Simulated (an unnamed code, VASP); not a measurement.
**CsI in VASP and in the unnamed code**

POSCAR

```
CsI
1.0
    4.5049802719      0.0000000000      0.0000000000
    0.0000000000      4.5049802719      0.0000000000
    0.0000000000      0.0000000000      4.5049802719
Cs I
1 1
Direct
    0.0000000000      0.0000000000      0.0000000000
    0.5000000000      0.5000000000      0.5000000000
```

Contents of INCAR.step1:

```
PREC     = Accurate       # precision mode
ENCUT    = 520            # plane-wave cutoff, eV
ISMEAR   = 0              # smearing method
SIGMA    = 0.05           # smearing width, eV
LREAL    = False          # projectors in reciprocal space
LASPH    = True           # aspherical terms in the spheres
NELM     = 150            # most SCF steps
ALGO     = Normal         # electronic algorithm
ISIF     = 2              # what is computed and relaxed
LWAVE    = True           # write WAVECAR
LCHARG   = False          # write CHGCAR
ISPIN    = 2              # spin polarisation
MAGMOM   = 0.5 0          # initial moments
LORBIT   = 11             # projections on sites
GGA      = PE             # functional
EDIFF    = 1E-5           # SCF threshold, eV
NBANDS   = 19             # bands
```

Contents of INCAR.step2:

```
PREC     = Accurate       # precision mode
ENCUT    = 520            # plane-wave cutoff, eV
EDIFF    = 1E-8           # SCF threshold, eV
ISMEAR   = 0              # smearing method
SIGMA    = 0.05           # smearing width, eV
LREAL    = False          # projectors in reciprocal space
LASPH    = True           # aspherical terms in the spheres
NELM     = 150            # most SCF steps
ALGO     = Normal         # electronic algorithm
ISIF     = 2              # what is computed and relaxed
LWAVE    = False          # write WAVECAR
LCHARG   = False          # write CHGCAR
ISPIN    = 2              # spin polarisation
MAGMOM   = 0.5 0          # initial moments
LORBIT   = 11             # projections on sites
GGA      = PE             # functional
LHFCALC  = True           # exact exchange
AEXX     = 0.25           # exact-exchange fraction
HFSCREEN = 0.3            # screening, 1/A
PRECFOCK = Normal       
LEFG     = True         
ISTART   = 1            
NBANDS   = 19             # bands
```

File KPOINTS:

```
regular mesh
0
Gamma
  4 4 4
```

The input input.yaml:

```yaml
crystal:
  lattice:
    - [4.5049802719, 0.0, 0.0]
    - [0.0, 4.5049802719, 0.0]
    - [0.0, 0.0, 4.5049802719]
  atoms:
    - { symbol: Cs, position: [0.0, 0.0, 0.0], spin: 0.5 }
    - { symbol: I, position: [0.5, 0.5, 0.5] }
hamiltonian:
  xc: { exchange: pbe, correlation: pbe, exx: { coeff: 0.25, omega: 0.3 } }
  pseudopotentials: { kind: paw }
magnetization:
  spin_polarized: true
kpoints:
  mp_grid: { grid: [4, 4, 4] }
scf:
  occupations: { method: gaussian, width: 0.05 }
output:
  forces: true
  stress: true
  eigenvalues: true
  efg: {}
```

Change from the starting cell: volume scaled by 0.96.

Alike in both runs: task electric field gradients; functional PBE-based screened hybrid; k mesh 4 × 4 × 4; occupations gaussian, width 0.05 eV; collinear spin.

|  | VASP | unnamed code |
| --- | --- | --- |
| version | VASP 6.6.1 | unnamed code |
| potentials or method | VASP PAW PBE potentials, release 64 (Cs_sv, I) | unnamed-code PAW |
| plane-wave cutoff (eV) | 520 | 420 |
| valence electrons in the cell | 16 | 26 |

|  | VASP | unnamed code | unnamed code less VASP |
| --- | --- | --- | --- |
| gap on the k mesh at the Fermi level (eV) | 4.81 | 4.84 | +0.025 |
| least direct gap on the mesh (eV) | 4.90 | 4.92 | +0.021 |
| pressure (GPa) | 1.2 | 1.2 | 0.00 |
| net moment per atom (μB) | 0.00 | 0.00 | 0.000 |
| Vzz of the field gradient on the site that differs most (V/Å²) | 0.0 | 0.0 | 0.00 |

The two sets of potentials don't hold the same shells in valence.

Caveats: spin-orbit coupling is left out, which moves the levels of the heavy elements; the PAW data sets were made with another functional, which shifts forces and pressure a little (VASP); the PAW data sets come from PBE, with cores solved anew for the run's functional, which leaves a small shift of forces and pressure (unnamed code); the starting moments weren't kept (unnamed code); the thresholds are loose for stress (unnamed code). A k mesh can miss the band edges.

Run times:

- unnamed code: 35 s of wall time on 1 thread of an AMD EPYC 9R45 (Zen 5), started by `dft run input.yaml --threads 1 --pin off --max-ram 2560MiB --backend cpu --events-out ev --progress --plain --runs-dir out`.

Each time is that of a single run on a shared host, so it is rough. A time includes anything else that the run computed. The unnamed code was a development build.
